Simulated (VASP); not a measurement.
# MnO3 (Imma) in VASP: notebook, part 2 of 2

VASP 6.6.1.

## Step 3: Atomic charges, revPBE+U, collinear spin, ferromagnetic start (atoms moved at random, drawn with an rms of 0.02 Å)

The input, INCAR:

```
ALGO     = Fast           # electronic algorithm
EDIFF    = 1E-6           # SCF threshold, eV
ENCUT    = 520            # plane-wave cutoff, eV
GGA      = RE             # functional
ISIF     = 2              # what is computed and relaxed
ISMEAR   = 0              # smearing method
ISPIN    = 2              # spin polarisation
LASPH    = True           # aspherical terms in the spheres
LCHARG   = False          # write CHGCAR
LDAU     = True           # DFT+U
LDAUJ    = 1 0          
LDAUL    = 2 -1           # shell
LDAUPRINT= 1            
LDAUTYPE = 2            
LDAUU    = 1 0            # U, eV
LMAXMIX  = 4              # l up to which the mixer works
LORBIT   = 11             # projections on sites
LREAL    = False          # projectors in reciprocal space
LWAVE    = False          # write WAVECAR
MAGMOM   = 4 4 0 0 0 0 0 0 # initial moments
NELM     = 100            # most SCF steps
PREC     = Accurate       # precision mode
SIGMA    = 0.05           # smearing width, eV
```

The input, KPOINTS:

```
k-points
0
Gamma
  7 7 7
```

The input, POSCAR:

```
MnO3
1.0
   -2.8445430000      3.1381730000      2.6064000000
    2.8445430000     -3.1381730000      2.6064000000
    2.8445430000      3.1381730000     -2.6064000000
Mn O
2 6
Cartesian
   -0.0089034196     -0.0079395777     -0.0029243808
   -0.0089460877      3.1409753885      0.0008418672
    1.4241744993      4.0235614394      1.3034163312
    1.4372764643      2.2646970654     -1.3036717584
   -1.4162439134      4.0374760984      1.3025614320
    1.4238701332     -0.8983585084      1.2962982528
    0.0035101661      1.5826998945      0.9893216736
    2.8419743777      1.5788556325      1.6391936304
```

Potentials or basis: VASP PAW PBE potentials, release 64 (Mn_pv, O).

Started as:

```bash
$ cat potpaw_PBE.64/Mn_pv/POTCAR potpaw_PBE.64/O/POTCAR > POTCAR
$ mpirun -np 1 vasp_std > vasp.out
```

OUTCAR:

```text
EDIFF = 1E-6
   ENCUT = 520
   GGA = RE
   ISIF = 2
   ISMEAR = 0
   ISPIN = 2
   LASPH = True
   LORBIT = 11
   LREAL = False
   NELM = 100
   PREC = Accurate

 ion  position               nearest neighbor table
   1  0.998  0.998  0.997-   8 1.83   7 1.87   4 2.10   3 2.12   6 2.13   5 2.14   2 3.13   2 3.15

   2  0.501  0.999  0.499-   7 1.85   8 1.85   5 2.12   6 2.13   3 2.13   4 2.14   1 3.13   1 3.15

   3  0.891  0.500  0.891-   6 1.35   1 2.12   2 2.13
   4  0.111  0.003  0.613-   5 1.37   1 2.10   2 2.14
   5  0.893  0.001  0.394-   4 1.37   2 2.12   1 2.14
   6  0.106  0.499  0.107-   3 1.35   2 2.13   1 2.13
   7  0.442  0.190  0.253-   2 1.85   1 1.87
   8  0.566  0.814  0.751-   1 1.83   2 1.85

  LATTYP: Found a body centered orthorhombic cell.
 ALAT       =     5.2128000000
 B/A-ratio  =     1.0913685543
 C/A-ratio  =     1.2040258594

  Lattice vectors:

 A1 = (   2.8445430000,  -3.1381730000,   2.6064000000)
 A2 = (  -2.8445430000,  -3.1381730000,  -2.6064000000)
 A3 = (   2.8445430000,   3.1381730000,  -2.6064000000)

Analysis of symmetry for initial positions (statically):
=====================================================================
 Subroutine PRICEL returns:
 Original cell was already a primitive cell.

 Routine SETGRP: Setting up the symmetry group for a
 body centered orthorhombic supercell.

 Subroutine GETGRP returns: Found  1 space group operations
 (whereof  1 operations were pure point group operations)
 out of a pool of  8 trial point group operations.

The static configuration has the point symmetry C_1 .

Analysis of symmetry for dynamics (positions and initial velocities):
=====================================================================
 Subroutine PRICEL returns:
 Original cell was already a primitive cell.

 Routine SETGRP: Setting up the symmetry group for a
 body centered orthorhombic supercell.

 Subroutine GETGRP returns: Found  1 space group operations
 (whereof  1 operations were pure point group operations)
 out of a pool of  8 trial point group operations.

The dynamic configuration has the point symmetry C_1 .

Analysis of structural, dynamic, and magnetic symmetry:
=====================================================================
 Subroutine PRICEL returns:
 Original cell was already a primitive cell.

 Routine SETGRP: Setting up the symmetry group for a
 body centered orthorhombic supercell.
[... 193 lines left out ...]

atom =   2  type =  1  l = 2

 onsite density matrix

spin component  1

  0.8125  0.0002  0.0008 -0.0177  0.0000
  0.0002  0.6960 -0.0484  0.0012 -0.1822
  0.0008 -0.0484  0.9056  0.0006 -0.0383
 -0.0177  0.0012  0.0006  0.8590  0.0015
  0.0000 -0.1822 -0.0383  0.0015  0.7759

spin component  2

  0.1716  0.0001  0.0002  0.0083 -0.0002
  0.0001  0.2180  0.0118 -0.0006  0.1081
  0.0002  0.0118  0.1158 -0.0004  0.0345
  0.0083 -0.0006 -0.0004  0.1482 -0.0005
 -0.0002  0.1081  0.0345 -0.0005  0.1766

 occupancies and eigenvectors

  o =  0.0768  v =  0.0000  0.0000  0.0000  0.0000  0.0000 -0.0031  0.5077  0.4796  0.0028 -0.7157      0.0000  0.0000  0.0000  0.0000  0.0000  0.0000  0.0000  0.0000  0.0000  0.0000
  o =  0.1213  v =  0.0000  0.0000  0.0000  0.0000  0.0000 -0.0023 -0.4194  0.8632  0.0098  0.2809      0.0000  0.0000  0.0000  0.0000  0.0000  0.0000  0.0000  0.0000  0.0000  0.0000
  o =  0.1456  v =  0.0000  0.0000  0.0000  0.0000  0.0000 -0.3037  0.0061 -0.0096  0.9527  0.0030      0.0000  0.0000  0.0000  0.0000  0.0000  0.0000  0.0000  0.0000  0.0000  0.0000
  o =  0.1742  v =  0.0000  0.0000  0.0000  0.0000  0.0000 -0.9527 -0.0026 -0.0006 -0.3038  0.0006      0.0000  0.0000  0.0000  0.0000  0.0000  0.0000  0.0000  0.0000  0.0000  0.0000
  o =  0.3123  v =  0.0000  0.0000  0.0000  0.0000  0.0000 -0.0001  0.7525  0.1576 -0.0053  0.6394      0.0000  0.0000  0.0000  0.0000  0.0000  0.0000  0.0000  0.0000  0.0000  0.0000
  o =  0.5390  v = -0.0015  0.7685  0.1660 -0.0061  0.6180  0.0000  0.0000  0.0000  0.0000  0.0000      0.0000  0.0000  0.0000  0.0000  0.0000  0.0000  0.0000  0.0000  0.0000  0.0000
  o =  0.8065  v =  0.9476  0.0037 -0.0065  0.3195  0.0026  0.0000  0.0000  0.0000  0.0000  0.0000      0.0000  0.0000  0.0000  0.0000  0.0000  0.0000  0.0000  0.0000  0.0000  0.0000
  o =  0.8650  v = -0.3195  0.0090 -0.0003  0.9475 -0.0025  0.0000  0.0000  0.0000  0.0000  0.0000      0.0000  0.0000  0.0000  0.0000  0.0000  0.0000  0.0000  0.0000  0.0000  0.0000
  o =  0.9160  v = -0.0065  0.0867 -0.9839 -0.0029  0.1563  0.0000  0.0000  0.0000  0.0000  0.0000      0.0000  0.0000  0.0000  0.0000  0.0000  0.0000  0.0000  0.0000  0.0000  0.0000
  o =  0.9226  v = -0.0017 -0.6339  0.0665  0.0075  0.7705  0.0000  0.0000  0.0000  0.0000  0.0000      0.0000  0.0000  0.0000  0.0000  0.0000  0.0000  0.0000  0.0000  0.0000  0.0000

 number of electron      62.0000013 magnetization       5.9997603

 Free energy of the ion-electron system (eV)
  ---------------------------------------------------
  ext. energy  EPLUGINS =         0.00000000
  ---------------------------------------------------
  free energy    TOTEN  =       -52.39247400 eV

  energy without entropy =      -52.38743443  energy(sigma->0) =      -52.38995421

 E-fermi :   2.6865     XC(G=0):  -9.9579

 val. band max:        2.6862574468   @ k =   0.1429   0.1429   0.4286
 cond. band min:       2.6886876481   @ k =   0.4286   0.4286   0.1429
 fundamental gap:      0.0024302012
 Fermi energy:         2.6865404420

 spin component 1

 k-point     1 :       0.0000    0.0000    0.0000
  band No.  band energies     occupation
      1     -47.9683      1.00000
      2     -47.9255      1.00000
      3     -47.8779      1.00000
      4     -47.8738      1.00000
      5     -47.8729      1.00000
      6     -47.8696      1.00000
[... 2105 lines left out ...]
     40       8.6335      0.00000
     41      11.5299      0.00000

 [... further k-points ...]

------------------------ aborting loop because EDIFF is reached ----------------------------------------

  FORCE on cell =-STRESS in cart. coord.  units (eV):
  Direction    XX          YY          ZZ          XY          YZ          ZX
  --------------------------------------------------------------------------------------
  -------------------------------------------------------------------------------------
  Total       -1.0859421     -2.4466532     -3.2101302      0.0032546      0.0216365      0.0694395
  in kB      -18.6950576    -42.1204057    -55.2640602      0.0560292      0.3724835      1.1954375
  external PRESSURE =     -38.6931745 kB  Pullay stress =       0.0000000 kB

 VOLUME and BASIS-vectors are now :
 -----------------------------------------------------------------------------
  energy-cutoff  :      520.00
  volume of cell :       93.07
      direct lattice vectors                 reciprocal lattice vectors
    -2.844543000  3.138173000  2.606400000     0.000000000  0.159328374  0.191835482
     2.844543000 -3.138173000  2.606400000     0.175775160  0.000000000  0.191835482
     2.844543000  3.138173000 -2.606400000     0.175775160  0.159328374  0.000000000

 POSITION                                       TOTAL-FORCE (eV/Angst)
 -----------------------------------------------------------------------------------
      2.83564      3.13023      2.60348         0.057208      0.377221      0.215935
      2.83560      0.00280      2.60724         0.012739     -0.140798      0.159042
      1.42417      4.02356      1.30342        -0.010364     -1.247937     -0.016241
      1.43728      2.26470     -1.30367        -0.071009      1.005740      0.047017
     -1.41624      4.03748      1.30256        -0.003685     -1.123563     -0.009960
      1.42387     -0.89836      1.29630         0.056116      1.334505      0.045300
      0.00351      1.58270      0.98932        -0.038562     -0.114816     -1.228261
      2.84197      1.57886      1.63919        -0.002442     -0.090352      0.787168
 -----------------------------------------------------------------------------------
    total drift:                                0.000404      0.000620     -0.000177

  FREE ENERGIE OF THE ION-ELECTRON SYSTEM (eV)
  ---------------------------------------------------
  free  energy   TOTEN  =       -52.3924739980 eV

  energy  without entropy=      -52.3874344263  energy(sigma->0) =      -52.38995421

 total charge

# of ion       s       p       d       tot
------------------------------------------
    1        0.270   6.328   4.853  11.451
    2        0.270   6.328   4.853  11.450
    3        1.586   3.349   0.000   4.935
    4        1.585   3.344   0.000   4.929
    5        1.585   3.343   0.000   4.928
    6        1.585   3.349   0.000   4.935
    7        1.587   3.367   0.000   4.954
    8        1.588   3.380   0.000   4.967
--------------------------------------------------
tot         10.056  32.788   9.706  52.549

 magnetization (x)

# of ion       s       p       d       tot
------------------------------------------
    1        0.020   0.031   3.211   3.262
    2        0.020   0.031   3.216   3.267
    3        0.006  -0.160   0.000  -0.154
    4        0.006  -0.145   0.000  -0.139
    5        0.006  -0.146   0.000  -0.140
    6        0.006  -0.160   0.000  -0.154
    7        0.002  -0.034   0.000  -0.032
    8        0.002  -0.024   0.000  -0.021
--------------------------------------------------
tot          0.068  -0.607   6.428   5.888
```

Run time: 25 min. Hardware: 1 thread of Intel Xeon 6975P-C (Granite Rapids), shared host; peak memory 0.92 GiB.

Results:

- Free energy: -52.3925 eV
- Pressure: -3.9 GPa
- Largest force: 1.336 eV/Å
- Band gap on the k mesh: none (metal or under the smearing width)
- Net moment: 6.00 μB per cell
- Site moments: Mn +3.26, +3.27; O -0.15, -0.14, -0.03, -0.02 μB
- Valence electrons inside the program's atomic spheres: Mn 11.45; O 4.93, 4.95, 4.97

Forces in eV/Å, atoms in the order of the input:
```
Mn   0.057  0.377  0.216
Mn   0.013 -0.141  0.159
O   -0.010 -1.248 -0.016
O   -0.071  1.006  0.047
O   -0.004 -1.124 -0.010
O    0.056  1.335  0.045
O   -0.039 -0.115 -1.228
O   -0.002 -0.090  0.787
```

Stress tensor (GPa, compression positive):
```
-1.87  0.01  0.12
 0.01 -4.21  0.04
 0.12  0.04 -5.53
```

Levels at points of the mesh, in eV from the Fermi level:
Spin up:
```tsv
k point	band 30	band 31	band 32	band 33	band 34	band 35	band 36	band 37	band 38	band 39
(0.00, 0.00, 0.00)	-1.87	-1.10	-1.01	-0.14	0.01	0.37	1.08	1.98	3.00	5.26
```
Spin down:
```
           k point  band 24  band 25  band 26  band 27  band 28  band 29  band 30  band 31  band 32  band 33
(0.00, 0.00, 0.00)    -3.02    -2.25    -1.83    -1.05    -0.30     0.76     1.13     1.17     1.31     1.84
```

Eigenvalues of the final occupation matrices:
| site | spin | trace | eigenvalues |
| --- | --- | --- | --- |
| site 1 d | 1 | 4.05 | 0.54 0.80 0.87 0.92 0.92 |
| site 1 d | 2 | 0.83 | 0.08 0.12 0.15 0.18 0.31 |
| site 2 d | 1 | 4.05 | 0.54 0.81 0.86 0.92 0.92 |
| site 2 d | 2 | 0.83 | 0.08 0.12 0.15 0.17 0.31 |

Caveat: the PAW data sets were made with another functional, which shifts forces and pressure a little; only a ferromagnetic start was run, and an antiferromagnetic order may lie lower in energy.
